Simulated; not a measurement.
K2Te (Fm-3m): G0W0 against its settings

K2Te (Fm-3m) from a database structure, relaxed with r2SCAN; one-shot G0W0 without spin-orbit coupling. Spin-unpolarised throughout; all numbers are computed.

Space group Fm-3m (No. 225). a = 8.182 Å, b = 8.182 Å, c = 8.182 Å, α = 90.00°, β = 90.00°, γ = 90.00°
```json
{"atom": "K", "site": "8c", "symmetry": "-43m", "x": "0.2500", "y": "0.2500", "z": "0.7500"}
{"atom": "Te", "site": "4a", "symmetry": "m-3m", "x": "0.0000", "y": "0.0000", "z": "0.0000"}
```

Gaps are read over the mesh points alone. G0W0 here is at a finite number of bands, screening cutoff and k mesh, not at the basis limit.
```tsv
start	potentials	frequency model	mesh	empty bands	screening cutoff (eV)	Kohn-Sham gap (eV)	G0W0 gap (eV)
r2SCAN	PAW	contour deformation	4×4×4	408	120	2.59	3.82
r2SCAN	PAW	contour deformation	4×4×4	1863	300	2.59	3.89
HSE06	PAW	contour deformation	4×4×4	1014	220	2.94	4.08
PBE	PAW	contour deformation	4×4×4	1014	220	2.18	3.62
PBE0	PAW	contour deformation	4×4×4	1014	220	3.60	4.32
r2SCAN	PAW	contour deformation	6×6×6	222	80	2.59	3.73
r2SCAN	norm-conserving	contour deformation	4×4×4	1014	220	2.59	3.89
```

G0W0 moves the gap on the mesh from 2.59 eV (r2SCAN) to 3.89 eV (L to Γ). Renormalisation factors Z lie between 0.77 and 0.83.

Cost: 7 timed runs behind this (inputs of 3 atoms) needed 8.3 to 77 s of wall time each (median 35 s), on one NVIDIA H100 GPU, with 2 threads of AMD EPYC 7R13 (Zen 3). The hosts were shared, and the program was a development build.
